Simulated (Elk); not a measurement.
## Na K-edge absorption of Na

```xyz
2
Lattice="3.6888 0.0000 0.0000 -1.8444 3.1946 0.0000 0.0000 0.0000 6.2692" Properties=species:S:1:pos:R:3 pbc="T T T"
Na    0.0000    2.1297    1.5673
Na    1.8444    1.0649    4.7019
```

Atoms are numbered in the order listed.

Structure from Materials Project entry mp-10172 (possibly hypothetical), not relaxed further.

These are results of Elk 11.2.3 with local patches, DFT, PBE, all-electron APW+lo, Dirac cores, scalar-relativistic bands, not measurements.

The runs use a Γ-centred 10×10×6 k mesh, Fermi–Dirac smearing of 0.272 eV, R·Kmax = 8 on the mean sphere radius, lmax = 10, no spin polarisation; Elk's stock basis has no local orbital for empty d or f shells, so empty levels can lie too high; no run of a second program bears this one out, and levels, gaps and moments can depend on Elk's basis and start.

The Na 1s shell is put among the bands by a local orbital, and Im ε is summed over dipole transitions between independent particles: no core hole and no many-body shifts, Lorentzian width 0.27 eV, then smoothed by a Gaussian of σ = 0.45 eV. The mean is that of the xx, yy and zz components. Energies count from the threshold (the core level to the lowest empty state), 1030 eV on the Kohn–Sham scale; measured edges lie higher. Heights depend on the basis, and the smearing of the occupations adds weight just under the threshold. Peak positions grow less certain, by 1 to 2 eV, past some 12 eV over an onset, and fine ripples come from the finite k mesh.

Intensity scaled to 100 at the maximum of the mean:

```
E − threshold (eV)  mean  E ∥ x  E ∥ y  E ∥ z
              -1.5     3      3      3      3
              -0.7     8      8      8      8
               0.1    20     20     20     20
               0.9    35     36     36     33
               1.7    40     41     41     38
               2.5    43     44     44     42
               3.3    45     45     45     46
               4.1    50     49     49     51
               4.9    52     51     51     53
               5.7    52     51     51     53
               6.5    54     55     55     53
               7.3    61     63     63     59
               8.1    70     72     72     66
               8.8    76     73     73     81
               9.6    75     71     71     83
              10.4    74     72     72     79
              11.2    77     77     77     78
              12.0    92     90     90     96
              12.8    99     99     99     99
              13.6    99    100    100     97
              14.4    91     94     94     87
              15.2    98    103    103     89
              16.0    98    100    100     93
              16.8    91     92     92     91
              17.6    81     83     83     79
```

(1) List the distinct peaks of the mean spectrum (prominence of 5 units or more within this range), on the full energy grid.

Answers

(1) 12.7 eV (99), 15.5 eV (100).

Cost: the Elk run behind this (2 atoms in its input) took 82 s (wall time) on one thread (processor not recorded).
